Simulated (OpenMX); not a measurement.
# Pb (Fd-3m) in OpenMX: reference runs

Reference runs on Pb: the cell as given and a disturbed copy, then over a range of volumes.

All numbers are computed with OpenMX 3.8.5; they aren't measurements. Logs are shortened: lines on timing, memory, paths and dates and some standing lists are left out, and cuts for length are marked.

**1. The crystal as given**

Symmetry: Fd-3m, No. 227, cubic system. The conventional cell has a = 6.878 Å, b = 6.878 Å, c = 6.878 Å, α = 90.00°, β = 90.00°, γ = 90.00°. Pb (site symmetry -43m) is surrounded by 4 Pb at 2.98 Å.

This isn't the form of Pb at room conditions, which is fcc.

**2. Single point, PBE**

The input, Pb.dat:

```
System.CurrrentDirectory             ./
System.Name                          Pb
DATA.PATH                            ./DFT_DATA13
level.of.stdout                      1
level.of.fileout                     0
Species.Number                       1
<Definition.of.Atomic.Species
  Pb  Pb8.0-s3p2d2f1         Pb_PBE13
Definition.of.Atomic.Species>

Atoms.Number                         2
Atoms.SpeciesAndCoordinates.Unit     FRAC
<Atoms.SpeciesAndCoordinates
    1  Pb    0.2500000000    0.2500000000    0.2500000000   7.000  7.000
    2  Pb    0.0000000000    0.0000000000    0.0000000000   7.000  7.000
Atoms.SpeciesAndCoordinates>

Atoms.UnitVectors.Unit               Ang
<Atoms.UnitVectors
     0.0000000000    3.4390000555    3.4390000555
     3.4390000555    0.0000000000    3.4390000555
     3.4390000555    3.4390000555    0.0000000000
Atoms.UnitVectors>

scf.XcType                           GGA-PBE
scf.SpinPolarization                 off
scf.ElectronicTemperature            580.226
scf.energycutoff                     500.0
scf.maxIter                          100
scf.EigenvalueSolver                 band
scf.Kgrid                            7 7 7
scf.Mixing.Type                      rmm-diisk
scf.Init.Mixing.Weight               0.05
scf.Min.Mixing.Weight                0.001
scf.Max.Mixing.Weight                0.3
scf.Mixing.History                   25
scf.Mixing.StartPulay                8
scf.criterion                        1.0e-8
scf.stress.tensor                    on
MD.Type                              nomd
```

Potentials or basis: OpenMX 2013 PBE set, Pb8.0-s3p2d2f1, grid cutoff 500 Ry.

Command:

```
$ openmx Pb.dat -nt 1 > Pb.std
```

Pb.out:

```text
Required cutoff energy (Ryd) for 3D-grids = 500.0000
      Used cutoff energy (Ryd) for 3D-grids = 511.0772, 511.0772, 511.0772
  Num. of grids of a-, b-, and c-axes = 54, 54, 54

  Num.Grid1.    54
  Num.Grid2.    54
  Num.Grid3.    54

  Cell_Volume =    548.937691341862 (Bohr^3)
  GridVol     =      0.003486115502 (Bohr^3)
  Cell vectors (bohr) of the grid cell (gtv)
    gtv_a =  0.000000000000,  0.120347551474,  0.120347551474
    gtv_b =  0.120347551474,  0.000000000000,  0.120347551474
    gtv_c =  0.120347551474,  0.120347551474,  0.000000000000
    |gtv_a| =  0.170197139493
    |gtv_b| =  0.170197139493
    |gtv_c| =  0.170197139493

***********************************************************

***********************************************************
                  SCF history at MD= 1
***********************************************************

   SCF=   1  NormRD=  1.000000000000  Uele= -17.546519566709
   SCF=   2  NormRD=  0.551798306407  Uele= -17.589113252273
   SCF=   3  NormRD=  0.502505520516  Uele= -17.641596149373
   SCF=   4  NormRD=  0.316879453548  Uele= -17.838082296607
   SCF=   5  NormRD=  0.202455387180  Uele= -17.950203750530
   SCF=   6  NormRD=  0.130974613468  Uele= -18.013855835463
   SCF=   7  NormRD=  0.085757826595  Uele= -18.049669651914
   SCF=   8  NormRD=  0.056800208942  Uele= -18.069553235612
   SCF=   9  NormRD=  0.003774313112  Uele= -18.092736654957
   SCF=  10  NormRD=  0.000428664134  Uele= -18.090161191199
   SCF=  11  NormRD=  0.000018193567  Uele= -18.090062140662
   SCF=  12  NormRD=  0.000006862726  Uele= -18.090053311650
   SCF=  13  NormRD=  0.000001935998  Uele= -18.090053223795
   SCF=  14  NormRD=  0.000000030908  Uele= -18.090054016673
   SCF=  15  NormRD=  0.000000002485  Uele= -18.090054019175

***********************************************************
        Total energy (Hartree) at MD = 1
***********************************************************

  Uele.        -18.090054019175

  Ukin.         70.667453743684
  UH0.       -1271.478093802588
  UH1.           0.005831352781
  Una.         -44.149187549287
  Unl.         -22.190947797208
  Uxc0.        -14.009793823212
  Uxc1.        -14.009793823212
  Ucore.      1165.494992847100
  Uhub.          0.000000000000
  Ucs.           0.000000000000
  Uzs.           0.000000000000
[... 146 lines left out ...]
  px          1   -0.004271979 -0.004271979  -0.008543959   0.000000000
  py          1   -0.004271928 -0.004271928  -0.008543856   0.000000000
  pz          1   -0.004271945 -0.004271945  -0.008543889   0.000000000
   sum over m     -0.012815852 -0.012815852  -0.025631704   0.000000000
   sum over m+mul  1.091578363  1.091578363   2.183156727   0.000000000
  d3z^2-r^2   0    0.998525147  0.998525147   1.997050294   0.000000000
  dx^2-y^2    0    0.998525144  0.998525144   1.997050287   0.000000000
  dxy         0    0.997170978  0.997170978   1.994341956   0.000000000
  dxz         0    0.997170977  0.997170977   1.994341955   0.000000000
  dyz         0    0.997170972  0.997170972   1.994341943   0.000000000
   sum over m      4.988563217  4.988563217   9.977126435   0.000000000
  d3z^2-r^2   1    0.002307040  0.002307040   0.004614079   0.000000000
  dx^2-y^2    1    0.002307033  0.002307033   0.004614065   0.000000000
  dxy         1    0.009612746  0.009612746   0.019225492   0.000000000
  dxz         1    0.009612762  0.009612762   0.019225525   0.000000000
  dyz         1    0.009612736  0.009612736   0.019225473   0.000000000
   sum over m      0.033452317  0.033452317   0.066904634   0.000000000
   sum over m+mul  5.022015535  5.022015535  10.044031069   0.000000000
  f5z^2-3r^2  0    0.000298504  0.000298504   0.000597009   0.000000000
  f5xz^2-xr^2 0   -0.000705416 -0.000705416  -0.001410833   0.000000000
  f5yz^2-yr^2 0   -0.000705418 -0.000705418  -0.001410835   0.000000000
  fzx^2-zy^2  0   -0.001307772 -0.001307772  -0.002615543   0.000000000
  fxyz        0    0.000788473  0.000788473   0.001576947   0.000000000
  fx^3-3*xy^2 0   -0.000303850 -0.000303850  -0.000607699   0.000000000
  f3yx^2-y^3  0   -0.000303848 -0.000303848  -0.000607697   0.000000000
   sum over m     -0.002239326 -0.002239326  -0.004478653   0.000000000
   sum over m+mul -0.002239326 -0.002239326  -0.004478653   0.000000000

    2   Pb          Up spin      Down spin     Sum           Diff
            multiple
  s           0    0.890872373  0.890872373   1.781744746   0.000000000
   sum over m      0.890872373  0.890872373   1.781744746   0.000000000
  s           1   -0.002702900 -0.002702900  -0.005405800   0.000000000
   sum over m     -0.002702900 -0.002702900  -0.005405800   0.000000000
  s           2    0.000485440  0.000485440   0.000970880   0.000000000
   sum over m      0.000485440  0.000485440   0.000970880   0.000000000
   sum over m+mul  0.888654913  0.888654913   1.777309826   0.000000000
  px          0    0.368123806  0.368123806   0.736247612   0.000000000
  py          0    0.368124384  0.368124384   0.736248768   0.000000000
  pz          0    0.368124214  0.368124214   0.736248427   0.000000000
   sum over m      1.104372404  1.104372404   2.208744808   0.000000000
  px          1   -0.004269465 -0.004269465  -0.008538930   0.000000000
  py          1   -0.004269414 -0.004269414  -0.008538827   0.000000000
  pz          1   -0.004269431 -0.004269431  -0.008538861   0.000000000
   sum over m     -0.012808310 -0.012808310  -0.025616619   0.000000000
   sum over m+mul  1.091564094  1.091564094   2.183128189   0.000000000
  d3z^2-r^2   0    0.998525036  0.998525036   1.997050072   0.000000000
  dx^2-y^2    0    0.998525036  0.998525036   1.997050072   0.000000000
  dxy         0    0.997170518  0.997170518   1.994341036   0.000000000
  dxz         0    0.997170517  0.997170517   1.994341035   0.000000000
  dyz         0    0.997170512  0.997170512   1.994341023   0.000000000
   sum over m      4.988561619  4.988561619   9.977123238   0.000000000
  d3z^2-r^2   1    0.002315022  0.002315022   0.004630045   0.000000000
  dx^2-y^2    1    0.002315017  0.002315017   0.004630033   0.000000000
  dxy         1    0.009614214  0.009614214   0.019228428   0.000000000
  dxz         1    0.009614230  0.009614230   0.019228459   0.000000000
  dyz         1    0.009614203  0.009614203   0.019228407   0.000000000
   sum over m      0.033472686  0.033472686   0.066945372   0.000000000
   sum over m+mul  5.022034305  5.022034305  10.044068610   0.000000000
  f5z^2-3r^2  0    0.000298502  0.000298502   0.000597005   0.000000000
  f5xz^2-xr^2 0   -0.000705485 -0.000705485  -0.001410969   0.000000000
  f5yz^2-yr^2 0   -0.000705486 -0.000705486  -0.001410971   0.000000000
  fzx^2-zy^2  0   -0.001307880 -0.001307880  -0.002615759   0.000000000
  fxyz        0    0.000788444  0.000788444   0.001576888   0.000000000
  fx^3-3*xy^2 0   -0.000303891 -0.000303891  -0.000607782   0.000000000
  f3yx^2-y^3  0   -0.000303890 -0.000303890  -0.000607780   0.000000000
   sum over m     -0.002239685 -0.002239685  -0.004479370   0.000000000
   sum over m+mul -0.002239685 -0.002239685  -0.004479370   0.000000000

***********************************************************
       xyz-coordinates (Ang) and forces (Hartree/Bohr)
***********************************************************

<coordinates.forces
  2
    1    Pb     1.71950   1.71950   1.71950   0.000196926999  0.000196910408  0.000196908293
    2    Pb     0.00000   0.00000   0.00000  -0.000196905456 -0.000196888864 -0.000196886749
coordinates.forces>

***********************************************************
       Fractional coordinates of the final structure
***********************************************************

     1     Pb     0.25000000000000   0.25000000000000   0.25000000000000
     2     Pb     0.00000000000000   0.00000000000000   0.00000000000000
```

Wall time 2.1 min (1 thread of Arm Neoverse V2, shared host); peak memory 1.4 GiB.

What came out:

```yaml
Free_energy: -3528.4934 eV
Pressure: 3.0 GPa
Band_gap_on_the_k_mesh: none (metal or under the smearing width)
```

Caveat: the basis has few d functions beyond the semicore shells, which can make volumes several per cent too large; the basis of atomic orbitals isn't converged, which shifts pressures, moduli and gaps.

**3. Single point, PBE (atoms moved at random, drawn with an rms of 0.05 Å)**

Pb.dat: that of step 2 with these lines changed.

```diff
@@ -4,3 +4,3 @@
 level.of.stdout                      1
-level.of.fileout                     0
+level.of.fileout                     1
 Species.Number                       1
@@ -13,4 +13,4 @@
 <Atoms.SpeciesAndCoordinates
-    1  Pb    0.2500000000    0.2500000000    0.2500000000   7.000  7.000
-    2  Pb    0.0000000000    0.0000000000    0.0000000000   7.000  7.000
+    1  Pb    0.2423290000    0.2487010000    0.2487110000   7.000  7.000
+    2  Pb    0.0096820000   -0.0173760000    0.0178080000   7.000  7.000
 Atoms.SpeciesAndCoordinates>
```

Potentials or basis: OpenMX 2013 PBE set, Pb8.0-s3p2d2f1, grid cutoff 500 Ry.

Command:

```
$ openmx Pb.dat -nt 1 > Pb.std
```

Pb.out:

```text
Required cutoff energy (Ryd) for 3D-grids = 500.0000
      Used cutoff energy (Ryd) for 3D-grids = 511.0772, 511.0772, 511.0772
  Num. of grids of a-, b-, and c-axes = 54, 54, 54

  Num.Grid1.    54
  Num.Grid2.    54
  Num.Grid3.    54

  Cell_Volume =    548.937691341862 (Bohr^3)
  GridVol     =      0.003486115502 (Bohr^3)
  Cell vectors (bohr) of the grid cell (gtv)
    gtv_a =  0.000000000000,  0.120347551474,  0.120347551474
    gtv_b =  0.120347551474,  0.000000000000,  0.120347551474
    gtv_c =  0.120347551474,  0.120347551474,  0.000000000000
    |gtv_a| =  0.170197139493
    |gtv_b| =  0.170197139493
    |gtv_c| =  0.170197139493

***********************************************************

[... 237 lines left out ...]
  d3z^2-r^2   1    0.002387751  0.002387751   0.004775503   0.000000000
  dx^2-y^2    1    0.002397489  0.002397489   0.004794978   0.000000000
  dxy         1    0.009752731  0.009752731   0.019505462   0.000000000
  dxz         1    0.009542931  0.009542931   0.019085861   0.000000000
  dyz         1    0.009751789  0.009751789   0.019503578   0.000000000
   sum over m      0.033832691  0.033832691   0.067665382   0.000000000
   sum over m+mul  5.022255684  5.022255684  10.044511369   0.000000000
  f5z^2-3r^2  0    0.000300170  0.000300170   0.000600340   0.000000000
  f5xz^2-xr^2 0   -0.000638408 -0.000638408  -0.001276815   0.000000000
  f5yz^2-yr^2 0   -0.000686096 -0.000686096  -0.001372191   0.000000000
  fzx^2-zy^2  0   -0.001253264 -0.001253264  -0.002506527   0.000000000
  fxyz        0    0.000823221  0.000823221   0.001646442   0.000000000
  fx^3-3*xy^2 0   -0.000314726 -0.000314726  -0.000629451   0.000000000
  f3yx^2-y^3  0   -0.000286387 -0.000286387  -0.000572775   0.000000000
   sum over m     -0.002055489 -0.002055489  -0.004110978   0.000000000
   sum over m+mul -0.002055489 -0.002055489  -0.004110978   0.000000000

***********************************************************
       xyz-coordinates (Ang) and forces (Hartree/Bohr)
***********************************************************

<coordinates.forces
  2
    1    Pb     1.71060   1.68869   1.68865   0.001518747500  0.014152915473  0.001024200465
    2    Pb     3.44049   0.09454   3.41254  -0.001483004428 -0.014132201322 -0.001005987688
coordinates.forces>

***********************************************************
       Fractional coordinates of the final structure
***********************************************************

     1     Pb     0.24232900000000   0.24870100000000   0.24871100000000
     2     Pb     0.00968200000000   0.98262400000000   0.01780800000000
```

Pb.std:

```text
*******************************************************
 Welcome to OpenMX   Ver. 3.8.5
 Copyright (C), 2002-2014, T. Ozaki
 OpenMX comes with ABSOLUTELY NO WARRANTY.
 This is free software, and you are welcome to
 redistribute it under the constitution of the GNU-GPL.
*******************************************************
[... 211 lines left out ...]
  Uzs   =       0.000000000000
  Uzo   =       0.000000000000
  Uef   =       0.000000000000
  UvdW  =       0.000000000000
  Utot  =    -129.667948640444

*******************************************************
             MD or geometry opt. at MD = 1
*******************************************************

outputting data on grids to files...

The calculation was normally finished.
```

Run time: 2.2 min. Hardware: 1 thread of Arm Neoverse V2, shared host; peak memory 1.4 GiB.

What came out:

```yaml
Free_energy: -3528.4480 eV
Pressure: 3.2 GPa
Largest_force: 0.734 eV/Å
Band_gap_on_the_k_mesh: none (metal or under the smearing width)
```

Forces on the atoms (eV/Å):
```
Pb   0.078  0.728  0.053
Pb  -0.076 -0.727 -0.052
```

Levels at points of the mesh, in eV from the Fermi level:
```tsv
k point	band 10	band 11	band 12	band 13	band 14	band 15	band 16	band 17	band 18	band 19
(0.00, 0.00, 0.00)	-16.45	-11.10	-3.75	0.07	0.44	0.76	2.11	2.44	2.83	7.87
```

Caveat: the basis has few d functions beyond the semicore shells, which can make volumes several per cent too large; the basis of atomic orbitals isn't converged, which shifts pressures, moduli and gaps.

**4. Single point, PBE, 39.86 Å³/atom (volume scaled by 0.98)**

The input, Pb.dat:

```
System.CurrrentDirectory             ./
System.Name                          Pb
DATA.PATH                            ./DFT_DATA13
level.of.stdout                      1
level.of.fileout                     0
Species.Number                       1
<Definition.of.Atomic.Species
  Pb  Pb8.0-s3p2d2f1         Pb_PBE13
Definition.of.Atomic.Species>

Atoms.Number                         2
Atoms.SpeciesAndCoordinates.Unit     FRAC
<Atoms.SpeciesAndCoordinates
    1  Pb    0.2500000000    0.2500000000    0.2500000000   7.000  7.000
    2  Pb    0.0000000000    0.0000000000    0.0000000000   7.000  7.000
Atoms.SpeciesAndCoordinates>

Atoms.UnitVectors.Unit               Ang
<Atoms.UnitVectors
     0.0000000000    3.4159188228    3.4159188228
     3.4159188228    0.0000000000    3.4159188228
     3.4159188228    3.4159188228    0.0000000000
Atoms.UnitVectors>

scf.XcType                           GGA-PBE
scf.SpinPolarization                 off
scf.ElectronicTemperature            580.226
scf.maxIter                          100
scf.EigenvalueSolver                 band
scf.Kgrid                            7 7 7
scf.Mixing.Type                      rmm-diisk
scf.Init.Mixing.Weight               0.05
scf.Min.Mixing.Weight                0.001
scf.Max.Mixing.Weight                0.3
scf.Mixing.History                   25
scf.Mixing.StartPulay                8
scf.criterion                        1.0e-8
MD.Type                              nomd
scf.Ngrid                            54 54 54
scf.energycutoff                     500.0
```

Potentials or basis: OpenMX 2013 PBE set, Pb8.0-s3p2d2f1, fixed grid of 54 × 54 × 54 points.

Command:

```
$ openmx Pb.dat -nt 1 > Pb.std
```

Wall time 96 s (1 thread of Arm Neoverse V2, shared host); peak memory 1.4 GiB.

Results (log left out):

| Quantity | Value |
| --- | --- |
| Free energy | -3528.4588 eV |
| Band gap on the k mesh | none (metal or under the smearing width) |

Caveat: the basis has few d functions beyond the semicore shells, which can make volumes several per cent too large; the basis of atomic orbitals isn't converged, which shifts pressures, moduli and gaps.

**5. Single point, PBE, 41.49 Å³/atom (volume scaled by 1.02)**

Pb.dat: that of step 4 with these lines changed.

```diff
@@ -19,5 +19,5 @@
 <Atoms.UnitVectors
-     0.0000000000    3.4159188228    3.4159188228
-     3.4159188228    0.0000000000    3.4159188228
-     3.4159188228    3.4159188228    0.0000000000
+     0.0000000000    3.4617755540    3.4617755540
+     3.4617755540    0.0000000000    3.4617755540
+     3.4617755540    3.4617755540    0.0000000000
 Atoms.UnitVectors>
```

Command:

```
$ openmx Pb.dat -nt 1 > Pb.std
```

It took 82 s on 1 thread of Arm Neoverse V2, shared host; peak memory 1.3 GiB.

The run converged. Its results:

```yaml
Free_energy: -3528.5206 eV
Band_gap_on_the_k_mesh: none (metal or under the smearing width)
```

Caveat: the basis has few d functions beyond the semicore shells, which can make volumes several per cent too large; the basis of atomic orbitals isn't converged, which shifts pressures, moduli and gaps.

**6. Single point, PBE, 39.05 Å³/atom (volume scaled by 0.96)**

Pb.dat: that of step 5 with these lines changed.

```diff
@@ -19,5 +19,5 @@
 <Atoms.UnitVectors
-     0.0000000000    3.4617755540    3.4617755540
-     3.4617755540    0.0000000000    3.4617755540
-     3.4617755540    3.4617755540    0.0000000000
+     0.0000000000    3.3925213842    3.3925213842
+     3.3925213842    0.0000000000    3.3925213842
+     3.3925213842    3.3925213842    0.0000000000
 Atoms.UnitVectors>
```

Potentials or basis: OpenMX 2013 PBE set, Pb8.0-s3p2d2f1, fixed grid of 54 × 54 × 54 points.

Command:

```
$ openmx Pb.dat -nt 1 > Pb.std
```

It took 1.7 min on 1 thread of Arm Neoverse V2, shared host; peak memory 1.4 GiB.

The run converged. Its results:

```yaml
Free_energy: -3528.4159 eV
Band_gap_on_the_k_mesh: none (metal or under the smearing width)
```

Caveat: the basis has few d functions beyond the semicore shells, which can make volumes several per cent too large; the basis of atomic orbitals isn't converged, which shifts pressures, moduli and gaps.

[end of part 1 of 2]
